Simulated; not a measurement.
Input of a run:

File input.yaml:

```yaml
crystal:
  lattice:
    - [5.8263928781, -2.054648955, 0.0]
    - [5.8263928781, 2.054648955, 0.0]
    - [-1.723233014, 0.0, 4.7713478577]
  atoms:
    - { symbol: In, position: [0.88820325, 0.88820325, 0.04684136] }
    - { symbol: In, position: [0.11179675, 0.11179675, 0.95315864] }
    - { symbol: Se, position: [0.66092759, 0.66092759, 0.66895562] }
    - { symbol: Se, position: [0.33907241, 0.33907241, 0.33104438] }
kpoints:
  mp_grid: { grid: [7, 7, 6] }
scf:
  occupations: { method: fermi_dirac, width: 0.05 }
hamiltonian:
  xc: pbesol
  pseudopotentials: { kind: all_electron, lapw: { basis_error: 0.001 } }
output:
  forces: true
  stress: true
  eigenvalues: true
  populations: true
```

Potentials or basis: all-electron LAPW, scalar-relativistic.

Launch:

```console
$ dft run input.yaml --threads 2 --pin off --max-ram 8192MiB --backend cpu --events-out ev --progress --plain --runs-dir out
```

(1) Estimate the band gap on the k mesh.

(2) Predict the Loewdin charges.

(3) What does it give for the largest force?

(4) Estimate the pressure.

Answers

(1) 1.08 eV, indirect (least direct gap 1.16 eV).

(2) In +0.22; Se -0.17 e.

(3) 0.067 eV/Å.

(4) -1.1 GPa.

Caveat: spin-orbit coupling is left out, which moves the levels of the heavy elements; an odd mesh through Γ misses points on the zone boundary, where band edges often lie.

The PBEsol single point behind this (4 atoms in its input) took 41 s on 2 threads of Intel Xeon Platinum 8488C (Sapphire Rapids), with a peak memory of 1 GiB. The host was shared with other jobs. The program was a development build.
